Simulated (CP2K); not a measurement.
# MgO (Fm-3m) in CP2K: further runs, part 2 of 2

CP2K 2026.2. The steps go on from the part before.

**3. Single point, PBE+rVV10**

Contents of mgo_scf.inp:

```
&GLOBAL
  PROJECT mgo_scf
  RUN_TYPE ENERGY_FORCE
  PRINT_LEVEL LOW
&END GLOBAL
&FORCE_EVAL
  METHOD QS
  STRESS_TENSOR ANALYTICAL
  &DFT
    BASIS_SET_FILE_NAME BASIS_MOLOPT_UZH
    POTENTIAL_FILE_NAME POTENTIAL_UZH
    &MGRID
      CUTOFF 1400
      REL_CUTOFF 60
      NGRIDS 4
    &END MGRID
    &QS
      METHOD GPW
      EPS_DEFAULT 1.0E-9
    &END QS
    &KPOINTS
      SCHEME MONKHORST-PACK 11 11 11
      GAMMA_CENTERED T
      SYMMETRY T
      SYMMETRY_BACKEND SPGLIB
    &END KPOINTS
    &SCF
      SCF_GUESS ATOMIC
      EPS_SCF 1.0E-6
      MAX_SCF 100
      ADDED_MOS 10
      CHOLESKY OFF
      EPS_EIGVAL 1.0E-7
      &DIAGONALIZATION ON
        ALGORITHM STANDARD
      &END DIAGONALIZATION
      &MIXING ON
        METHOD BROYDEN_MIXING
        ALPHA 0.4
        BETA 1.5
        NBUFFER 8
      &END MIXING
      &SMEAR ON
        METHOD FERMI_DIRAC
        ELECTRONIC_TEMPERATURE [K] 580.226
      &END SMEAR
    &END SCF
    &XC
      &XC_FUNCTIONAL
        &GGA_X_PBE
        &END GGA_X_PBE
        &GGA_C_PBE
        &END GGA_C_PBE
      &END XC_FUNCTIONAL
      &VDW_POTENTIAL
        POTENTIAL_TYPE NON_LOCAL
        &NON_LOCAL
          TYPE RVV10
          PARAMETERS 10.0 0.0093
          KERNEL_FILE_NAME rVV10_kernel_table.dat
          CUTOFF 300
        &END NON_LOCAL
      &END VDW_POTENTIAL
    &END XC
    &PRINT
      &KPOINTS ON
      &END KPOINTS
      &MULLIKEN ON
      &END MULLIKEN
      &MO ON
        ENERGIES T
        OCCUPATION_NUMBERS T
        &EACH
          QS_SCF 0
        &END EACH
        ADD_LAST NUMERIC
      &END MO
    &END PRINT
  &END DFT
  &SUBSYS
    &CELL
      A 2.9656078099 0.0000000000 0.0000000000
      B 1.4828039049 2.5682917010 0.0000000000
      C 1.4828039049 0.8560972337 2.4214086371
      PERIODIC XYZ
    &END CELL
    &COORD
      SCALED
      Mg  0.0000000000 0.0000000000 0.0000000000
      O   0.5000000000 0.5000000000 0.5000000000
    &END COORD
    &KIND Mg
      BASIS_SET TZVP-MOLOPT-PBE-GTH-q10
      POTENTIAL GTH-PBE-q10
    &END KIND
    &KIND O
      BASIS_SET TZVP-MOLOPT-PBE-GTH-q6
      POTENTIAL GTH-PBE-q6
    &END KIND
    &PRINT
      &ATOMIC_COORDINATES ON
      &END ATOMIC_COORDINATES
      &CELL ON
      &END CELL
    &END PRINT
  &END SUBSYS
  &PRINT
    &FORCES ON
    &END FORCES
    &STRESS_TENSOR ON
    &END STRESS_TENSOR
  &END PRINT
&END FORCE_EVAL
```

Potentials or basis: POTENTIAL_UZH Mg GTH-PBE-q10, O GTH-PBE-q6; TZVP-MOLOPT-PBE-GTH basis.

Run with:

```console
> OMP_NUM_THREADS=1 cp2k.psmp -i mgo_scf.inp -o mgo_scf.out
```

mgo_scf.out:

```text

 CP2K| version string:                                       CP2K version 2026.2
 CP2K| Input file name                                               mgo_scf.inp

 GLOBAL| Force Environment number                                              1
 GLOBAL| Basis set file name                                    BASIS_MOLOPT_UZH
 GLOBAL| Potential file name                                       POTENTIAL_UZH
 GLOBAL| MM Potential file name                                     MM_POTENTIAL
 GLOBAL| Coordinate file name                                      __STD_INPUT__
 GLOBAL| Method name                                                        CP2K
 GLOBAL| Project name                                                    mgo_scf
 GLOBAL| Run type                                                   ENERGY_FORCE
 GLOBAL| FFT library                                                       FFTW3
 GLOBAL| Diagonalization library                                       ScaLAPACK
 GLOBAL| Cholesky decomposition library                                ScaLAPACK
 GLOBAL| DGEMM library                                                      BLAS
 GLOBAL| Direct generalized diagonalization requested                          F
 GLOBAL| Matrix multiplication library                                 ScaLAPACK
 GLOBAL| Global print level                                                  LOW
 GLOBAL| Total number of message passing processes                             1
 GLOBAL| Number of threads for this process                                    1
 GLOBAL| CPU model name                                 Intel(R) Xeon(R) 6975P-C

 CELL| Volume [angstrom^3]:                                            18.442770
 CELL| Vector a [angstrom]:       2.966     0.000     0.000   |a| =     2.965608
 CELL| Vector b [angstrom]:       1.483     2.568     0.000   |b| =     2.965608
 CELL| Vector c [angstrom]:       1.483     0.856     2.421   |c| =     2.965608
 CELL| Angle (b,c), alpha [degree]:                                    60.000000
 CELL| Angle (a,c), beta  [degree]:                                    60.000000
 CELL| Angle (a,b), gamma [degree]:                                    60.000000
 CELL| Numerically orthorhombic:                                              NO
 CELL| Periodicity                                                           XYZ

 CELL_REF| Volume [angstrom^3]:                                        18.442770
 CELL_REF| Vector a [angstrom     2.966     0.000     0.000   |a| =     2.965608
 CELL_REF| Vector b [angstrom     1.483     2.568     0.000   |b| =     2.965608
 CELL_REF| Vector c [angstrom     1.483     0.856     2.421   |c| =     2.965608
 CELL_REF| Angle (b,c), alpha [degree]:                                60.000000
[... 145 lines left out ...]
  Total charge density on r-space grids:        0.0000001625
  Total charge density g-space grids:           0.0000001625

  Overlap energy of the core charge distribution:               0.00000000000000
  Self energy of the core charge distribution:               -187.94234413925506
  Core Hamiltonian energy:                                     55.38336949735133
  Hartree energy:                                              65.36210404611413
  Exchange-correlation energy:                                -12.28360724706286
  Dispersion energy:                                            0.02302155625463
  Electronic entropic energy:                                  -0.00000000000000
  Fermi energy:                                                 0.33017848254793

  Total energy:                                               -79.45745628659782
  Total energy (extrapolated to T->0):                        -79.45745628659782

 MO| EIGENVALUES AND OCCUPATION NUMBERS FOR K POINT 1
 MO|
 MO|  Index      Eigenvalue [a.u.]        Eigenvalue [eV]             Occupation
 MO|      1              -2.403271             -65.396338               2.000000
 MO|      2              -1.184420             -32.229712               2.000000
 MO|      3              -1.181626             -32.153687               2.000000
 MO|      4              -1.181626             -32.153686               2.000000
 MO|      5              -0.330065              -8.981524               2.000000
 MO|      6               0.089066               2.423601               2.000000
[... 335 lines left out ...]
 MO|     17               2.016036              54.859139               0.000000
 MO|     18               2.134857              58.092408               0.000000
 MO| Sum:                                                              16.000000
 MO| E(Fermi):            0.330178 a.u.          8.984613 eV
 MO| Band gap:            0.391568 a.u.         10.655101 eV

 [... the levels of further k-points ...]

 !-----------------------------------------------------------------------------!
                     Mulliken Population Analysis

 #  Atom  Element  Kind  Atomic population                           Net charge
       1     Mg       1          8.021000                              1.979000
       2     O        2          7.979000                             -1.979000
 # Total charge                             16.000000                 -0.000000

 !-----------------------------------------------------------------------------!

 ENERGY| Total FORCE_EVAL ( QS ) energy [hartree]            -79.457456200309380

 FORCES| Atomic forces [hartree/bohr]
 FORCES|   Atom     x               y               z               |f|
 FORCES|      1  8.53397460E-16  1.58372623E-14  2.63061544E-14   3.07174368E-14
 FORCES|      2 -6.16285742E-15 -1.11931294E-14  1.17054947E-14   1.73287496E-14
 FORCES| Sum    -5.30945996E-15  4.64413291E-15  3.80116491E-14
 FORCES| Total atomic force                                       3.86606234E-14

 STRESS| Analytical stress tensor [bar]
 STRESS|                        x                   y                   z
 STRESS|      x        9.42017966969E+04  -5.25108728880E+02  -3.71129410717E+02
 STRESS|      y       -5.25108728880E+02   9.48145998702E+04  -2.14607534077E+02
 STRESS|      z       -3.71129410717E+02  -2.14607534077E+02   9.49625164418E+04
 STRESS| 1/3 Trace                                             9.46596376696E+04
 STRESS| Determinant                                           8.48133579063E+14

 STRESS| Eigenvectors and eigenvalues of the analytical stress tensor [bar]
 STRESS|                        1                   2                   3
 STRESS| Eigenvalues   9.37488039662E+04   9.51134177200E+04   9.51166913227E+04
 STRESS|      x           0.817509048631     -0.464633305200     -0.340286419220
 STRESS|      y           0.469843575431      0.196370690757      0.860630911853
 STRESS|      z           0.333055505934      0.863454945849     -0.378839789959
```

Results:

```yaml
Free_energy: -2162.1473 eV
Pressure: 9.5 GPa
Band_gap_on_the_k_mesh: 4.77 eV, direct
Mulliken_charges: Mg +1.98; O -1.98 e
```

Levels at points of the mesh, in eV from the valence-band top:
| k point | band 4 | band 5 | band 6 | band 7 | band 8 | band 9 | band 10 | band 11 | band 12 | band 13 |
| --- | --- | --- | --- | --- | --- | --- | --- | --- | --- | --- |
| (0.00, 0.00, 0.00) | -39.15 | -17.33 | 0.00 | 0.00 | 0.00 | 4.77 | 24.87 | 24.87 | 24.88 | 39.86 |

Caveat: Mulliken charges move with the basis; the basis of atomic orbitals isn't converged, which shifts pressures, moduli and gaps; the run breaks the cell's symmetry a little.

**4. Single point, PBE+D3(BJ)+ATM**

mgo_scf.inp, as its differences from that of step 3:

```diff
@@ -55,9 +55,11 @@
       &VDW_POTENTIAL
-        POTENTIAL_TYPE NON_LOCAL
-        &NON_LOCAL
-          TYPE RVV10
-          PARAMETERS 10.0 0.0093
-          KERNEL_FILE_NAME rVV10_kernel_table.dat
-          CUTOFF 300
-        &END NON_LOCAL
+        POTENTIAL_TYPE PAIR_POTENTIAL
+        &PAIR_POTENTIAL
+          TYPE DFTD3(BJ)
+          REFERENCE_FUNCTIONAL PBE
+          PARAMETER_FILE_NAME dftd3.dat
+          R_CUTOFF 20
+          CALCULATE_C9_TERM T
+          REFERENCE_C9_TERM T
+        &END PAIR_POTENTIAL
       &END VDW_POTENTIAL
```

Run with:

```console
> OMP_NUM_THREADS=1 cp2k.psmp -i mgo_scf.inp -o mgo_scf.out
```

Results (log left out):

```
Free energy            : -2163.3339 eV
Pressure               : 6.2 GPa
Band gap on the k mesh : 4.82 eV, direct
Mulliken charges       : Mg +1.99; O -1.99 e
```

Levels at points of the mesh, in eV from the valence-band top:
```
           k point  band 6  band 7  band 8  band 9  band 10  band 11
(0.00, 0.00, 0.00)    0.00    0.00    0.00    4.82    24.91    24.91
```

Caveat: Mulliken charges move with the basis; the basis of atomic orbitals isn't converged, which shifts pressures, moduli and gaps.

**5. Summary**

| level | cutoff radius of the dispersion sum (A) | cutoff of the non-local correlation (Ry) | gap on the mesh (eV) | pressure (GPa) |
| --- | --- | --- | --- | --- |
| PBE+D4 | 20 | - | 4.82 | 7.7 |
| PBE+rVV10 | - | 300 | 4.77 | 9.5 |
| PBE+D3(BJ)+ATM | 20 | - | 4.82 | 6.2 |

Alike in all rows: task single point; potentials or basis POTENTIAL_UZH Mg GTH-PBE-q10, O GTH-PBE-q6; TZVP-MOLOPT-PBE-GTH basis; no spin polarisation; cell as given; k mesh 11 × 11 × 11; smearing fermi-dirac 0.05 eV.

Caveats: the basis of atomic orbitals isn't converged, which shifts pressures, moduli and gaps; the run breaks the cell's symmetry a little (some runs).

Total energies depend on the potentials used, so only differences within one code and one set of settings carry meaning.

**6. How close it comes**

Step 2. Measured gap of MgO: 7.83 eV (quoted in “Electronic structure of alkaline earth and post-transition metal oxides”, 2009, arxiv:0908.1581). This calculation gives 4.82 eV (-3.01 eV). The value is that of PBE+D4 in an atomic basis (POTENTIAL_UZH Mg GTH-PBE-q10, O GTH-PBE-q6; TZVP-MOLOPT-PBE-GTH basis), whose error adds to the functional's,, without temperature or zero-point motion. Semilocal functionals fall short of measured gaps as a rule. The cell is a database's relaxed one, not the measured one, which moves gaps too.

Step 3. Against the measured gap of MgO, 7.83 eV (quoted in “Electronic structure of alkaline earth and post-transition metal oxides”, 2009, arxiv:0908.1581), the calculated 4.77 eV is off by -3.06 eV. The value is that of PBE+rVV10 in an atomic basis (POTENTIAL_UZH Mg GTH-PBE-q10, O GTH-PBE-q6; TZVP-MOLOPT-PBE-GTH basis), whose error adds to the functional's,, without temperature or zero-point motion. Semilocal functionals fall short of measured gaps as a rule. The cell is a database's relaxed one, not the measured one, which moves gaps too.

Step 4. Against the measured gap of MgO, 7.83 eV (quoted in “Electronic structure of alkaline earth and post-transition metal oxides”, 2009, arxiv:0908.1581), the calculated 4.82 eV is off by -3.01 eV. The value is that of PBE+D3(BJ)+ATM in an atomic basis (POTENTIAL_UZH Mg GTH-PBE-q10, O GTH-PBE-q6; TZVP-MOLOPT-PBE-GTH basis), whose error adds to the functional's,, without temperature or zero-point motion. Semilocal functionals fall short of measured gaps as a rule. The cell is a database's relaxed one, not the measured one, which moves gaps too.
